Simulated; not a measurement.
# MoPt (P-6m2): further runs, part 2 of 2

## 4. Elastic constants, PBEsol

Input file input.yaml:

```yaml
crystal:
  lattice:
    - [2.8214747274, 0.0, 0.0]
    - [-1.4107373637, 2.44346879, 0.0]
    - [0.0, 0.0, 4.527088]
  atoms:
    - { symbol: Pt, position: [0.3333333333, 0.6666666667, 0.5] }
    - { symbol: Mo, position: [0.6666666667, 0.3333333333, 0.0] }
hamiltonian:
  xc: pbesol
  pseudopotentials: { kind: paw }
kpoints:
  mp_grid: { grid: [10, 10, 6] }
scf:
  occupations: { method: fermi_dirac, width: 0.05 }
output:
  forces: true
  stress: true
elastic:
  mode: clamped_ion
  stencil: two_point
```

Potentials or basis: built-in PAW.

Started as:

```console
$ dft run input.yaml --threads 2 --pin off --max-ram 5632MiB --backend cpu --events-out ev --progress --plain --runs-dir out
```

Output:

```text
Warning: RAYON_NUM_THREADS=2 ignored (pool sized by the plan → 2); use --threads N
Engine: dft, aarch64-unknown-linux-gnu
Pseudopotentials: kind: paw
Pseudopotential: Pt, paw, valence charge 18, recommended cutoff 420 eV (normal), Pt.paw
Pseudopotential: Mo, paw, valence charge 14, recommended cutoff 420 eV (normal), Mo.paw
Functional definition: PBEsol
  exchange = pbesol_x
  correlation = pbesol_c
Crystal: 2 atoms, lattice volume = 31.211 Å³
Basis set: ecut = 420 eV, 615 PW (Γ), exchange–correlation on 40×40×64 points (8 copies of the dense FFT grid, shifted against one another)
Bands: 20, of which v1, the nominal top of the filled ones, is band 16 counted from 1 (15 counted from 0)
Symmetry: 12 space group operations
Space group: P-6m2 (ITA 187), of the structure as read, at distance tolerance 3.1e-5 Å
k-points: 56 of 600 (time reversal used)
Non-local potential: Pt, projectors of the file, l = 0: 3, l = 1: 2, l = 2: 2, l = 3: 1
Non-local potential: Mo, projectors of the file, l = 0: 3, l = 1: 2, l = 2: 2, l = 3: 1
PAW form: soft (Blöchl's): semilocal exchange-correlation on the pseudo side does not see the compensation charge
PAW frozen core: Pt, regenerated for the run's functional, and the local potential with it (the file was generated under x = pbe(κ = 0.804, μ = 0.2195149727645171), c = pbe(β = 0.06672455060314922))
PAW frozen core: Mo, regenerated for the run's functional, and the local potential with it (the file was generated under x = pbe(κ = 0.804, μ = 0.2195149727645171), c = pbe(β = 0.06672455060314922))
PAW one-centre angular grid: Pt, 590 points (default); XC on 64 Gauss nodes
PAW one-centre angular grid: Mo, 590 points (default); XC on 64 Gauss nodes
Initial density: superposition of atomic densities (neutral atoms: chi_scale 0, normalization atom), corrected by the library's trained network
Initial wavefunctions: pseudopotential atomic-orbital guess
Functional: x = pbesol(κ = 0.804, μ = 0.12345679012345678), c = pbesol(β = 0.046)
SCF iter   1: F=—  HF=-17281.644548 eV  |F-HF|=—  |Δ(HF+E_count)|=         —  Δρ=1.02e-2  dr2=1.69e-2  ethr=1.77e-3  ⟨swp⟩=5.0  Hψ=4561  notcnv=0
preconditioner: auto → none  [insulator: Δε(μ)=0.119 eV  Ē_g=6.191 eV  σ=0.050 eV  W_gap=0.51  n_scr=8 (ndim 8)  ℏωp=26.6 eV  f_vac=0.000  D(μ)=1.05/eV (n_scr^D=2)  ε∞_Penn≈19.4]
SCF iter   2: F=—  HF=-17281.642619 eV  |F-HF|=—  |Δ(HF+E_count)|=   1.93e-3  Δρ=4.20e-3  dr2=1.44e-3  ethr=5.28e-5  ⟨swp⟩=2.1  Hψ=2214  notcnv=0
SCF iter   3: F=—  HF=-17281.642819 eV  |F-HF|=—  |Δ(HF+E_count)|=   2.00e-4  Δρ=1.30e-3  dr2=1.50e-4  ethr=4.51e-6  ⟨swp⟩=1.0  Hψ=1120  notcnv=0
SCF iter   4: F=—  HF=-17281.642855 eV  |F-HF|=—  |Δ(HF+E_count)|=   3.57e-5  Δρ=7.80e-5  dr2=6.78e-7  ethr=4.70e-7  ⟨swp⟩=1.0  Hψ=1120  notcnv=0
SCF iter   5: F=—  HF=-17281.642852 eV  |F-HF|=—  |Δ(HF+E_count)|=   3.12e-6  Δρ=2.00e-5  dr2=5.81e-8  ethr=2.12e-9  ⟨swp⟩=2.2  Hψ=1876  notcnv=0
SCF iter   6: F=—  HF=-17281.642852 eV  |F-HF|=—  |Δ(HF+E_count)|=   1.44e-9  Δρ=3.28e-6  dr2=1.90e-9  ethr=1.82e-10  ⟨swp⟩=2.4  Hψ=1832  notcnv=0
SCF iter   7: F=—  HF=-17281.642852 eV  |F-HF|=—  |Δ(HF+E_count)|=  9.82e-11  Δρ=4.32e-7  dr2=1.84e-11  ethr=5.93e-12  ⟨swp⟩=2.1  Hψ=1746  notcnv=0
SCF iter   8: F=—  HF=-17281.642852 eV  |F-HF|=—  |Δ(HF+E_count)|=  7.28e-12  Δρ=5.19e-8  dr2=4.09e-13  ethr=5.74e-14 (applied; sched 1.00e-12)  ⟨swp⟩=2.3  Hψ=1921  notcnv=0
SCF iter   9: F=-17281.642852 eV  HF=-17281.642852 eV  |F-HF|=0.00e0  |Δ(HF+E_count)|=  3.64e-12  Δρ=4.99e-9  dr2=5.48e-15  ethr=1.00e-12  ⟨swp⟩=4.0  Hψ=3601  notcnv=0
SCF 1 converged in 9 iterations: F = -17281.642852 eV  dr2 = 5.48e-15
Crystal: 2 atoms, lattice volume = 31.148 Å³
Basis set: ecut = 420 eV, 603 PW (Γ), exchange–correlation on 40×40×64 points (8 copies of the dense FFT grid, shifted against one another)
Symmetry: 4 space group operations
k-points: 124 of 600 (time reversal used)
Initial density: handed on by an earlier stage of this run
Initial wavefunctions: those handed on with the density
iter 1 solved again at ethr=6.40e-7 eV; its pass at ethr=3.10e-3 eV (dr2=2.05e-4 eV) is discarded
SCF iter   1: F=—  HF=-17281.647519 eV  |F-HF|=—  |Δ(HF+E_count)|=         —  Δρ=5.55e-4  dr2=1.99e-4  ethr=6.40e-7  ⟨swp⟩=2.2  Hψ=12124  notcnv=0
[... 53 lines left out ...]
SCF iter   3: F=—  HF=-17281.642803 eV  |F-HF|=—  |Δ(HF+E_count)|=   4.83e-8  Δρ=8.40e-7  dr2=1.07e-10  ethr=1.03e-11  ⟨swp⟩=1.0  Hψ=3440  notcnv=0
SCF iter   4: F=—  HF=-17281.642803 eV  |F-HF|=—  |Δ(HF+E_count)|=  3.64e-12  Δρ=5.81e-8  dr2=5.16e-13  ethr=3.35e-13 (applied; sched 1.00e-12)  ⟨swp⟩=2.1  Hψ=5618  notcnv=0
SCF iter   5: F=—  HF=-17281.642803 eV  |F-HF|=—  |Δ(HF+E_count)|=    0.00e0  Δρ=2.69e-8  dr2=1.66e-13  ethr=1.00e-12  ⟨swp⟩=4.0  Hψ=11180  notcnv=0
SCF iter   6: F=-17281.642803 eV  HF=-17281.642803 eV  |F-HF|=3.64e-12  |Δ(HF+E_count)|=    0.00e0  Δρ=1.33e-8  dr2=7.22e-14  ethr=1.00e-12  ⟨swp⟩=4.0  Hψ=11052  notcnv=0
SCF 7 converged in 6 iterations: F = -17281.642803 eV  dr2 = 7.22e-14
SCF converged after 9 iterations
Free energy (F): -17281.642852 eV
Harris-Foulkes:  -17281.642852 eV  (|F-HF|=0.00e0)
Internal energy: -17281.633724 eV  (E = F + TS)
E sigma→0 (E₀):  -17281.638288 eV
Entropy (-TS):   -0.009128 eV (-4.564 meV/atom)
Fermi energy:    21.838998 eV
--- Per-component energies (eV) ---
  E_band       = -209.266891
  E_kinetic    = 1076.786130
  E_local      = -2366.732777  (includes V_loc(G=0)·N_el)
  E_nonlocal   = 345.930933
  E_hartree    = 850.447510
  E_xc         = -442.566545
  E_vxc        = -530.644998  (∫ρ·V_xc dr)
  E_paw        = -12459.504018  (= ΣΔE_a)
  E_vpaw       = -435.501431  (= ΣTr[D̂ρ^β])
  E_aug_tail   = 0.000231  (compensation charges beyond the density's cutoff)
  E_ewald      = -4286.491468
  E_core_change = 0.496281  (= ΣΔE_core)
  E_smearing   = -0.009128  (= −TS)
  E_closure    = 0.000000  (closes the sum)
  Σ components = -17281.642852   (vs F -17281.642852, Δ=0.00e0)
--- Forces (eV/Å), atoms counted from 1 ---
  atom   1  Pt     0.00000000     0.00000000     0.00000000
  atom   2  Mo    -0.00000000    -0.00000000     0.00000000
  max |Σ_I F_I| component: 0.00e0 eV/Å
--- Stress (GPa, compression-positive) ---
      -12.240290      -0.000000       0.000000
        0.000000     -12.240290       0.000000
        0.000000       0.000000      -8.738854
  P = ⅓ Tr σ = -11.0731 GPa (-110.731 kbar)
--- Band table (eV; the first three rows and the last of 56) ---
  k-point 0: bands = ["-77.2418", "-39.2304", "-31.5184", "-31.2058", "-31.2058", "-13.4395", "-12.7038", "-12.7038", "12.5130", "15.4634", "18.0018", "18.0018", "19.3680", "19.4241", "19.4241", "21.1619", "21.1619", "22.0684", "23.9220", "23.9220"]
  k-point 1: bands = ["-77.2418", "-39.2311", "-31.5163", "-31.2058", "-31.2058", "-13.4476", "-12.7039", "-12.7039", "12.7535", "15.5728", "17.9594", "17.9594", "19.1424", "19.3639", "19.3639", "21.2670", "21.3217", "21.3217", "23.9334", "23.9334"]
  k-point 2: bands = ["-77.2418", "-39.2324", "-31.5122", "-31.2057", "-31.2057", "-13.4638", "-12.7042", "-12.7042", "13.3214", "15.8977", "17.8915", "17.8915", "18.3664", "19.2244", "19.2244", "20.1118", "21.6947", "21.6947", "23.8974", "23.8974"]
  k-point 55: bands = ["-77.2230", "-39.0606", "-31.4741", "-31.4400", "-31.3842", "-13.4983", "-13.3085", "-13.2767", "16.4359", "16.5798", "17.1632", "17.3611", "17.8483", "20.0443", "20.6898", "21.3107", "22.0930", "24.0469", "27.1364", "29.5159"]
--- Elastic constants: 3 strain directions × 2 members + reference (group order 12) ---
  dense FFT box of the reference and of every strained cell: 20×20×32
  strains applied: 11, 33, 23; error gains: componentwise 1.00 (the most a stress slope's error grows in a printed constant), spectral 1.41 (1 for all six strains in a standard setting)
  C = ∂σ_k/∂η_j (tension-positive GPa; Voigt order 11 22 33 23 13 12):
       323.821    231.294    141.351      0.000      0.000      0.000
       231.294    323.821    141.351      0.000      0.000      0.000
       144.972    144.972    489.640      0.000      0.000      0.000
         0.000      0.000      0.000    130.296      0.000      0.000
         0.000      0.000      0.000      0.000    130.296      0.000
         0.000     -0.000     -0.000      0.000      0.000     46.264
  reference stress σ⁰ (GPa):     12.240     12.240      8.739     -0.000     -0.000     -0.000
  C* (energy form; C + prestress term) asymmetry max|C*_kj − C*_jk| = 1.192e-1 GPa — a small one proves nothing (zero by symmetry where the batch's group is 432, −43m or m−3m); a large one is finite-difference/SCF noise where every solve meets its electron count
  moduli (Voigt/Reuss/Hill, GPa): K = 241.39/240.00/240.69   G = 102.68/77.10/89.89   E = 239.81   ν = 0.334
  mechanically stable: yes (min eigenvalue of sym C = 46.26 GPa)
  strain η (Voigt 11):  stress-route row diagonal C_11 = 323.82 GPa, energy-path curvature d²(F+E_count+ΔE)/dδ²/Ω₀ = 323.67 GPa
         δ    σ_11 (GPa)             F (eV)   n_scf  n_hpsi   n_pw
    -2.000e-3      11.5839      -17281.6474928       8   43343    632
     2.000e-3      12.8792      -17281.6379588       5   30086    640
  strain η (Voigt 33):  stress-route row diagonal C_33 = 489.64 GPa, energy-path curvature d²(F+E_count+ΔE)/dδ²/Ω₀ = 489.62 GPa
         δ    σ_33 (GPa)             F (eV)   n_scf  n_hpsi   n_pw
    -2.000e-3       7.7521      -17281.6460660       8   19289    640
     2.000e-3       9.7107      -17281.6392561       5   13641    640
  strain η (Voigt 23):  stress-route row diagonal C_44 = 130.30 GPa, energy-path curvature d²(F+E_count+ΔE)/dδ²/Ω₀ = 125.00 GPa
         δ    σ_23 (GPa)             F (eV)   n_scf  n_hpsi   n_pw
    -2.000e-3      -0.2606      -17281.6428035       7   56424    640
     2.000e-3       0.2606      -17281.6428035       6   52742    640
```

It took 23 s on 2 threads of Arm Neoverse V1, shared host; peak memory 0.42 GiB.

What came out:

| Item | Value |
| --- | --- |
| Free energy | -17281.6429 eV |
| Pressure | -11.1 GPa |
| Band gap on the k mesh | none (metal or under the smearing width) |
| Voigt bulk modulus | 241 GPa |

Levels at points of the mesh, in eV from the Fermi level:
| k point | band 14 | band 15 | band 16 | band 17 | band 18 | band 19 |
| --- | --- | --- | --- | --- | --- | --- |
| (0.00, 0.00, 0.00) | -2.41 | -2.41 | -0.68 | -0.68 | 0.23 | 2.08 |
| (0.00, 0.00, -0.50) | -2.69 | -2.69 | -2.10 | 0.08 | 0.08 | 2.00 |
| (0.00, -0.50, 0.00) | -2.14 | -1.54 | -0.50 | 2.31 | 2.72 | 3.84 |
| (0.00, -0.50, -0.50) | -0.89 | -0.57 | 0.60 | 0.97 | 1.75 | 3.60 |

Elastic tensor in Voigt notation (GPa, ions clamped, in the Cartesian axes of the cell as first typed):
```
324 231 141   0   0   0
231 324 141   0   0   0
145 145 490   0   0   0
  0   0   0 130   0   0
  0   0   0   0 130   0
  0   0   0   0   0  46
```

Caveat: the cell is more than 3 GPa from zero pressure, which shifts response properties; elastic constants of metals need much finer meshes, so these are rough; the PAW data sets come from PBE, with cores solved anew for the run's functional, which leaves a small shift of forces and pressure. Spin-orbit coupling is left out, which matters for the levels of Pt.

## 5. Summary

```tsv
task	spin	k mesh	points for each segment of the path	q mesh	atoms under strain	gap on the mesh (eV)	pressure (GPa)
band structure	SOC, no magnetisation	11 × 11 × 6	14	-	-	none	-11.1
phonons	off	10 × 10 × 6	8	2 × 2 × 2	-	none	-
elastic constants	off	10 × 10 × 6	-	-	clamped	none	-11.1
```

Alike in all rows: level PBEsol; potentials or basis built-in PAW; cell as given; cutoff (eV) 420; smearing fermi-dirac 0.05 eV.

Caveats: the PAW data sets come from PBE, with cores solved anew for the run's functional, which leaves a small shift of forces and pressure; the cell is more than 3 GPa from zero pressure, which shifts response properties (some runs); elastic constants of metals need much finer meshes, so these are rough (some runs).

Total energies depend on the potentials used, so only differences within one code and one set of settings carry meaning.
